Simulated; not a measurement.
# TiAl3 (I4/mmm): further runs

One crystal, TiAl3, is run at these levels: RPBE+D3(BJ), RPBE+D4; tasks: relaxation of cell and atoms.

Program: an electronic-structure code. These are calculated values, not measurements. Logs are shortened: lines on timing, memory, paths and dates and some standing lists are left out, and cuts for length are marked.

## 1. Starting point

Symmetry: I4/mmm, No. 139, tetragonal system. The conventional cell has a = 3.822 Å, b = 3.822 Å, c = 8.561 Å, α = 90.00°, β = 90.00°, γ = 90.00°. Around Ti (site symmetry 4/mmm) lie 12 Al at 2.70 to 2.87 Å. Al (site symmetry -4m2) is surrounded by 8 Al at 2.70 to 2.87 Å and 4 Ti at 2.87 Å. Al (site symmetry 4/mmm) has 4 Ti at 2.70 Å and 8 Al at 2.87 Å as nearest neighbours.

The cell comes from a database or a generator and needn't be the stable form of this composition.

## 2. Relaxation of cell and atoms, RPBE+D3(BJ)

Contents of input.yaml:

```yaml
crystal:
  lattice:
    - [-1.9111067713, 1.9111067713, 4.2806687947]
    - [1.9111067713, -1.9111067713, 4.2806687947]
    - [1.9111067713, 1.9111067713, -4.2806687947]
  atoms:
    - { symbol: Ti, position: [0.0, 0.0, 0.0] }
    - { symbol: Al, position: [0.25, 0.75, 0.5] }
    - { symbol: Al, position: [0.75, 0.25, 0.5] }
    - { symbol: Al, position: [0.5, 0.5, 0.0] }
hamiltonian:
  xc: rpbe
  pseudopotentials: { kind: paw }
  dispersion: d3bj
kpoints:
  mp_grid: { grid: [10, 10, 10] }
scf:
  occupations: { method: fermi_dirac, width: 0.05 }
output:
  forces: true
  stress: true
  eigenvalues: true
  write_density: true
  write_potential: true
  elf: true
  volumetric_format: npy
relax:
  f_tol: 0.01
  max_steps: 40
  cell: { stress_tol: 0.05 }
```

Potentials or basis: built-in PAW.

Run with:

```sh
dft run input.yaml --threads 2 --pin off --max-ram 5632MiB --backend cpu --events-out ev --progress --plain --runs-dir out
```

Log:

```text
Warning: RAYON_NUM_THREADS=2 ignored (pool sized by the plan → 2); use --threads N
Engine: dft, x86_64-unknown-linux-gnu
Pseudopotentials: kind: paw
Pseudopotential: Ti, paw, valence charge 12, recommended cutoff 420 eV (normal), Ti.paw
Pseudopotential: Al, paw, valence charge 3, recommended cutoff 420 eV (normal), Al.paw
Functional definition: RPBE
  parameter kappa = 0.804
  parameter beta = 0.06672455060314922
  exchange = rpbe_x(kappa = kappa, mu = beta*pi^2/3)
  correlation = pbe_c(beta = beta)
Crystal: 4 atoms, lattice volume = 62.538 Å³
Basis set: ecut = 420 eV, 1203 PW (Γ), exchange–correlation on 72×72×72 points (8 copies of the dense FFT grid, shifted against one another)
Bands: 15, of which v1, the nominal top of the filled ones, is band 11 counted from 1 (10 counted from 0)
Symmetry: 16 space group operations
Space group: I4/mmm (ITA 139), of the structure as read, at distance tolerance 4.0e-5 Å
k-points: 102 of 1000
Non-local potential: Ti, projectors of the file, l = 0: 3, l = 1: 2, l = 2: 3, l = 3: 1
Non-local potential: Al, projectors of the file, l = 0: 2, l = 1: 2, l = 2: 1
PAW form: soft (Blöchl's): semilocal exchange-correlation on the pseudo side does not see the compensation charge
PAW frozen core: Ti, regenerated for the run's functional, and the local potential with it (the file was generated under x = pbe(κ = 0.804, μ = 0.2195149727645171), c = pbe(β = 0.06672455060314922))
PAW frozen core: Al, regenerated for the run's functional, and the local potential with it (the file was generated under x = pbe(κ = 0.804, μ = 0.2195149727645171), c = pbe(β = 0.06672455060314922))
PAW one-centre angular grid: Ti, 590 points (default); XC on 64 Gauss nodes
PAW one-centre angular grid: Al, 110 points (default); XC on 64 Gauss nodes
Initial density: superposition of atomic densities (neutral atoms: chi_scale 0, normalization atom), corrected by the library's trained network
Initial wavefunctions: pseudopotential atomic-orbital guess
Functional: x = rpbe, c = pbe(β = 0.06672455060314922)
SCF iter   1: F=—  HF=-4136.186557 eV  |F-HF|=—  |Δ(HF+E_count)|=         —  Δρ=3.31e-3  dr2=9.48e-3  ethr=1.77e-3  ⟨swp⟩=5.7  Hψ=8957  notcnv=0
preconditioner: auto → Kerker (q_TF=auto, 2.275 Å⁻¹)  [metal: Δε(μ)=0.006 eV  Ē_g=5.579 eV  σ=0.050 eV  W_gap=0.03  n_scr=10 (ndim 8)  ℏωp=16.9 eV  f_vac=0.000  D(μ)=1.59/eV (n_scr^D=10)]
SCF iter   2: F=—  HF=-4136.185482 eV  |F-HF|=—  |Δ(HF+E_count)|=   1.07e-3  Δρ=1.85e-3  dr2=2.76e-3  ethr=4.52e-5  ⟨swp⟩=1.4  Hψ=2398  notcnv=0
SCF iter   3: F=—  HF=-4136.185170 eV  |F-HF|=—  |Δ(HF+E_count)|=   3.12e-4  Δρ=3.13e-4  dr2=6.39e-5  ethr=1.31e-5  ⟨swp⟩=2.1  Hψ=1783  notcnv=0
SCF iter   4: F=—  HF=-4136.185176 eV  |F-HF|=—  |Δ(HF+E_count)|=   5.92e-6  Δρ=4.47e-5  dr2=1.38e-6  ethr=3.04e-7  ⟨swp⟩=1.9  Hψ=2003  notcnv=0
iter 5 did not close the SCF: its close was put off for the readings that it lacked (scf_convergence_deferred on its scf_iter line)
SCF iter   5: F=-4136.185176 eV  HF=-4136.185176 eV  |F-HF|=4.87e-9  |Δ(HF+E_count)|=   3.50e-7  Δρ=8.76e-6  dr2=3.31e-8  ethr=6.55e-9  ⟨swp⟩=2.0  Hψ=2094  notcnv=0
[... 98 lines left out ...]
SCF iter   7: F=-4137.018029 eV  HF=-4137.018029 eV  |F-HF|=9.09e-13  |Δ(HF+E_count)|=  9.09e-13  Δρ=9.50e-9  dr2=5.02e-14  ethr=1.00e-12  ⟨swp⟩=1.0  Hψ=1530  notcnv=0
SCF iter   8: F=-4137.018029 eV  HF=-4137.018029 eV  |F-HF|=0.00e0  |Δ(HF+E_count)|=  9.09e-13  Δρ=2.58e-9  dr2=3.78e-15  ethr=1.00e-12  ⟨swp⟩=2.0  Hψ=4126  notcnv=0
SCF 8 converged in 8 iterations: F = -4137.018029 eV  dr2 = 3.78e-15
relax step   8: F+E_penalty+E_count = -4137.01802909 eV  Δ(F+E_penalty+E_count) = +6.997e-6 eV  max|allowed force component| = 6.939e-18 eV/Å  Δτ_max = 0.0000 Å  P = +0.004 GPa  Ω = 52.145 Å³  stress off target by 1.19e-2 GPa  SCF on the basis re-selected at this cell (its energy is not comparable with the rows above)  (8 SCF iters)
basis re-selected at this cell: Δ(F+E_penalty+E_count) = +6.997e-6 eV, ΔP = -0.000 GPa vs the last step (what re-selecting the basis moved, of the pressure what is left beyond the Pulay correction that the steps carried, after the strain that the cell walked since its last selection, with what the two solves' SCF thresholds leave and, on support functions, any second-order correction that the steps lacked; it is no measure of the basis error at this ecutwfc). This SCF's stress stands 1.19e-2 GPa from its target on what of the cell is left free (relax.cell.stress_tol is 5.00e-2 GPa) and its largest allowed force component is 6.94e-18 eV/Å (relax.f_tol is 1.00e-2 eV/Å): within both
SCF converged after 8 iterations
Free energy (F): -4137.018029 eV
Harris-Foulkes:  -4137.018029 eV  (|F-HF|=0.00e0)
Internal energy: -4137.006402 eV  (E = F + TS)
E sigma→0 (E₀):  -4137.012216 eV
Entropy (-TS):   -0.011627 eV (-2.907 meV/atom)
Fermi energy:    12.060290 eV
--- Per-component energies (eV) ---
  E_band       = -100.892662
  E_kinetic    = 359.500434
  E_local      = -1096.932149  (includes V_loc(G=0)·N_el)
  E_nonlocal   = 41.044268
  E_hartree    = 499.139574
  E_xc         = -224.517682
  E_vxc        = -218.240805  (∫ρ·V_xc dr)
  E_paw        = -2465.410598  (= ΣΔE_a)
  E_vpaw       = -184.543685  (= ΣTr[D̂ρ^β])
  E_aug_tail   = 0.000129  (compensation charges beyond the density's cutoff)
  E_ewald      = -1238.456590
  E_disp       = -11.269735  (pairwise vdW)
  E_core_change = -0.104054  (= ΣΔE_core)
  E_smearing   = -0.011627  (= −TS)
  E_closure    = 0.000000  (closes the sum)
  Σ components = -4137.018029   (vs F -4137.018029, Δ=0.00e0)
--- Forces (eV/Å), atoms counted from 1 ---
  atom   1  Ti     0.00000000     0.00000000     0.00000000
  atom   2  Al     0.00000000    -0.00000000     0.00000000
  atom   3  Al    -0.00000000    -0.00000000     0.00000000
  atom   4  Al     0.00000000     0.00000000    -0.00000000
  max |Σ_I F_I| component: 3.47e-18 eV/Å
--- Stress (GPa, compression-positive) ---
       -0.000564       0.000000       0.000000
        0.000000      -0.000564       0.000000
        0.000000       0.000000       0.011939
  P = ⅓ Tr σ = 0.0036 GPa (0.036 kbar)
--- Band table (eV; the first three rows and the last of 102) ---
  k-point 0: bands = ["-43.9287", "-20.2455", "-20.2455", "-20.1701", "0.9650", "9.0625", "9.2247", "10.2370", "10.6213", "10.6213", "13.0480", "14.2143", "14.2143", "14.3131", "15.8299"]
  k-point 1: bands = ["-43.9280", "-20.2517", "-20.2505", "-20.1693", "1.2039", "8.9743", "9.2628", "10.0642", "10.0848", "10.7584", "12.1370", "14.1891", "14.4561", "14.5111", "16.1793"]
  k-point 2: bands = ["-43.9263", "-20.2668", "-20.2634", "-20.1671", "1.9047", "8.5242", "9.0724", "9.7236", "9.7677", "10.6567", "10.8702", "14.2843", "14.7066", "14.8083", "16.3337"]
  k-point 101: bands = ["-43.9284", "-20.2462", "-20.2462", "-20.1791", "2.8411", "3.8206", "9.6998", "11.2028", "11.2028", "11.7111", "12.8351", "12.8351", "13.2295", "15.4777", "18.5989"]
--- Relaxed structure (6 steps of the walk, 6 accepted, 2 SCFs on fresh bases) ---
  F+E_penalty+E_count = -4137.01802909 eV   max|allowed force component| = 6.939e-18 eV/Å   (the final SCF, on the basis selected at the relaxed cell)
  cell:  # Å, volume = 52.1454 Å³
    - [-1.801891809265842, 1.801891809265842, 4.0151225204670515]
    - [1.801891809265842, -1.801891809265842, 4.0151225204670515]
    - [1.801891809265842, 1.801891809265842, -4.0151225204670515]
  atoms:
    - { symbol: Ti, position: [-1.37498521809122e-35, -2.447694591853497e-35, -3.6117829373463816e-35] }
    - { symbol: Al, position: [0.25, 0.7500000000000001, 0.5000000000000001] }
    - { symbol: Al, position: [0.7500000000000001, 0.25, 0.5000000000000001] }
    - { symbol: Al, position: [0.5, 0.5, -1.3412821875999472e-34] }
```

v_z.tsv:

```text
# z_ang	v_es[eV]	v_tot[eV]
# format = dft-planar-average/11
# xc	rpbe
# density_cutoff_ev	1680
# datasets	Ti=:simpson_from_first_knot:soft:shift=484770	Al=:simpson_from_first_knot:soft:shift=880207
# lattice	-1.801891809	1.801891809	4.015122520
# lattice	1.801891809	-1.801891809	4.015122520
# lattice	1.801891809	1.801891809	-4.015122520
# sites	4
# site	22	-0.000000000	-0.000000000	-0.000000000
# site	13	1.801891809	0.000000000	2.007561260
# site	13	0.000000000	1.801891809	2.007561260
# site	13	-0.000000000	-0.000000000	4.015122520
0.000000	4.844960e0	-7.026204e0
0.148610	4.835652e0	-7.019945e0
0.297219	4.804867e0	-6.992699e0
0.445829	4.744075e0	-6.946707e0
0.594438	4.647207e0	-6.904818e0
0.743048	4.529128e0	-6.851702e0
[... 24 lines left out ...]
4.458287	4.804867e0	-6.992699e0
4.606896	4.835652e0	-7.019945e0
```

Wall time 10 s (2 threads of AMD EPYC 9R45 (Zen 5), shared host); peak memory 0.51 GiB.

What came out:

```
Free energy                            : -4137.0180 eV
Relaxed volume                         : 13.04 Å³/atom
Relaxed cell                           : a = 4.756 Å, b = 4.756 Å, c = 4.756 Å, α = 135.47°, β = 135.47°, γ = 64.80°
Space group after relaxing (to 0.05 Å) : I4/mmm (No. 139)
Energy gained by relaxing              : 208.2 meV/atom
Ionic steps                            : 8
Pressure after relaxing                : 0.0 GPa
Band gap on the k mesh                 : none (metal or under the smearing width)
```

The path:
| step | energy change (eV) | largest force (eV/Å) | volume (Å³) |
| --- | --- | --- | --- |
| 1 | 0.0000 | 0.0000 | 62.54 |
| 2 | -0.7635 | 0.0000 | 54.88 |
| 3 | -0.8296 | 0.0000 | 51.40 |
| 4 | -0.8354 | 0.0000 | 52.21 |
| 5 | -0.8354 | 0.0000 | 52.16 |
| 6 | -0.8328 | 0.0000 | 52.16 |
| 7 | -0.8329 | 0.0000 | 52.15 |
| 8 | -0.8329 | 0.0000 | 52.15 |

Final structure:
```xyz
4
Lattice="-1.8019 1.8019 4.0151 1.8019 -1.8019 4.0151 1.8019 1.8019 -4.0151" Properties=species:S:1:pos:R:3 pbc="T T T"
Ti    0.0000    0.0000    0.0000
Al    1.8019    0.0000    2.0076
Al    0.0000    1.8019    2.0076
Al    0.0000    0.0000    4.0151
```

Caveat: the volume moved by over 15 %; the plane-wave basis is chosen anew once the cell has moved, so the energies of steps on either side of that aren't comparable; pairwise dispersion overbinds metals, which lowers pressure and volume; the PAW data sets come from PBE, with cores solved anew for the run's functional, which leaves a small shift of forces and pressure.

## 3. Relaxation of cell and atoms, RPBE+D4

Edit input.yaml of step 2 so:

```diff
@@ -13,3 +13,3 @@
   pseudopotentials: { kind: paw }
-  dispersion: d3bj
+  dispersion: d4
 kpoints:
```

Potentials or basis: built-in PAW.

Run with:

```sh
dft run input.yaml --threads 2 --pin off --max-ram 5632MiB --backend cpu --events-out ev --progress --plain --runs-dir out
```

Wall time 6 s (2 threads of AMD EPYC 9R45 (Zen 5), shared host); peak memory 0.47 GiB.

It converged, with:

```yaml
Free_energy: -4129.3854 eV
Relaxed_volume: 15.39 Å³/atom
Relaxed_cell: a = 5.032 Å, b = 5.032 Å, c = 5.032 Å, α = 135.57°, β = 135.57°, γ = 64.65°
Space_group_after_relaxing_to_0.05_Å: I4/mmm (No. 139)
Energy_gained_by_relaxing: 1.4 meV/atom
Ionic_steps: 4
Pressure_after_relaxing: 0.0 GPa
Band_gap_on_the_k_mesh: none (metal or under the smearing width)
```

The path:
| step | energy change (eV) | largest force (eV/Å) | volume (Å³) |
| --- | --- | --- | --- |
| 1 | 0.0000 | 0.0000 | 62.54 |
| 2 | -0.0046 | 0.0000 | 61.14 |
| 3 | -0.0059 | 0.0000 | 61.57 |
| 4 | -0.0055 | 0.0000 | 61.57 |

Final structure:
```
CELL_PARAMETERS angstrom
-1.90252 1.90252 4.25228
1.90252 -1.90252 4.25228
1.90252 1.90252 -4.25228
ATOMIC_POSITIONS crystal
Ti 0.00000 0.00000 0.00000
Al 0.25000 0.75000 0.50000
Al 0.75000 0.25000 0.50000
Al 0.50000 0.50000 0.00000
```

Levels at points of the mesh, in eV from the Fermi level:
```tsv
k point	band 8	band 9	band 10	band 11	band 12	band 13	band 14	band 15
(0.00, 0.00, 0.00)	-1.44	-1.26	-1.26	0.85	1.76	1.76	2.20	2.64
(0.00, 0.00, -0.50)	-3.83	-2.76	-2.21	-1.00	1.84	2.03	2.73	2.91
(0.00, -0.50, 0.00)	-2.94	-1.08	-0.26	0.52	1.89	2.10	2.79	3.19
(-0.50, -0.50, -0.50)	-0.94	-0.94	-0.24	0.72	0.72	0.98	3.10	4.98
```

Caveat: the plane-wave basis is chosen anew once the cell has moved, so the energies of steps on either side of that aren't comparable; pairwise dispersion overbinds metals, which lowers pressure and volume; the PAW data sets come from PBE, with cores solved anew for the run's functional, which leaves a small shift of forces and pressure.
